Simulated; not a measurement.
# Ca2AsI: pressure and largest V_zz against volume scale

Periodic Kohn-Sham DFT of a crystal at fixed atoms, scaled to volume_scale times the given cell; pressure positive in compression, energy less spherical unpolarised free atoms, largest_vzz the field gradient of largest size among the nuclei. The results are calculated, by an electronic-structure code.

The cell before it is scaled or strained (space group R-3m, No. 166):
```
cell vectors (Å)
   2.1985     1.2693     7.4300
  -2.1985     1.2693     7.4300
   0.0000    -2.5386     7.4300
atoms (fractions of the cell vectors)
Ca  0.23130  0.23130  0.23130
Ca  0.76870  0.76870  0.76870
As  0.50000  0.50000  0.50000
I   0.00000  0.00000  0.00000
```

Settings of every row: method frozen-core PAW; functional PBEsol; relativity scalar; k mesh 7x7x7; filling fermi-dirac; smearing width 0.03 eV; wave cutoff 420 eV; paw set soft_2.

Atom start moment: 0 on all atoms.

Limits: PAW files made with PBE; field gradient without spin-orbit coupling on heavy atoms; no spin-orbit coupling on heavy atoms.

| row | volume scale | V (Å³/atom) | pressure (GPa) | largest V_zz (1e21 V/m^2) |
| --- | --- | --- | --- | --- |
| 1 | 0.94 | 29.235 | ? | ? |
| 2 | 0.96 | 29.857 | 0.04 | 2.757 |
| 3 | 0.98 | 30.479 | -0.73 | 2.853 |
| 4 | 0.99 | 30.79 | -1.084 | 2.893 |
| 5 | 1 | 31.101 | -1.421 | 2.938 |
| 6 | 1.01 | 31.412 | -1.739 | 2.977 |
| 7 | 1.02 | 31.723 | -2.041 | 3.019 |
| 8 | 1.04 | 32.345 | -2.598 | 3.099 |
| 9 | 1.06 | 32.967 | -3.098 | 3.175 |

Question: what pressure and largest V_zz should row 1 give?

Worked fit of pressure. Take u = (V_r/V)^(2/3) − 1 with V_r = 31.256 Å³ an atom, which is twice the finite (Eulerian) strain; such expansions in the strain, on which the Birch-Murnaghan equation of state is built, carry the rest volume and the bulk modulus. The shown rows have u = 0.031, 0.01692, 0.01006, 0.00332, -0.00331, -0.00984, -0.02257, -0.03491. Least squares give pressure = −1.5815 + 48.03 × u + 134.89 × u² + 98 × u³ GPa; a parabola predicts inner rows, each left out in turn, worse (root mean square 0.00098 against 0.00047 GPa). The rows lie off it by 0.000, 0.000, 0.001, 0.000, 0.000, 0.000, 0.000, 0.000. The pressure vanishes at u = 0.0303, or V = 29.89 Å³ an atom, and there the bulk modulus at fixed shape and fractions is B = −V dP/dV = (2/3)(1 + u) dP/du = 38.8 GPa. Letting shape and atoms relax would as a rule lower it, by much in layered, chain or molecular crystals. The withheld row has u = 0.04557, so the fit gives −1.5815 + 48.03 × (0.04557) + 134.89 × (0.04557)² + 98 × (0.04557)³ = 0.897 GPa.

The calculation gave 0.897 GPa. The fit meets it to the printed digit. This row lies beyond the range of the fit.

Worked fit of largest V_zz. Take t = volume scale − 1. The shown rows have t = -0.04, -0.02, -0.01, 0, 0.01, 0.02, 0.04, 0.06. Least squares give largest V_zz = 2.9367 + 4.256 × t − 4.91 × t² 1e21 V/m^2; a straight line predicts inner rows, each left out in turn, worse (root mean square 0.0037 against 0.0022 1e21 V/m^2). The rows lie off it by -0.002, 0.003, -0.001, 0.001, -0.002, -0.001, 0.000, 0.001. The withheld row has t = -0.06, so the fit gives 2.9367 + 4.256 × (-0.06) − 4.91 × (-0.06)² = 2.664 1e21 V/m^2.

The calculation gave 2.866 1e21 V/m^2. The fit lies 0.202 1e21 V/m^2 (7 % of the value, 48 % of the column's range) below it; its largest miss of a shown row is 0.003 1e21 V/m^2. This row lies beyond the range of the fit.

Timing: 9 timed runs behind this (inputs of 4 atoms) took 9.8 to 47 s of wall time each (median 13 s), on one thread of Arm Neoverse V1 or Arm Neoverse V2. Launch command: `dft run input.yaml --threads 1 --pin off --max-ram 4096MiB --backend cpu --events-out ev --progress --plain --runs-dir out`. The hosts were shared, so the times are rough. The program was a development build.
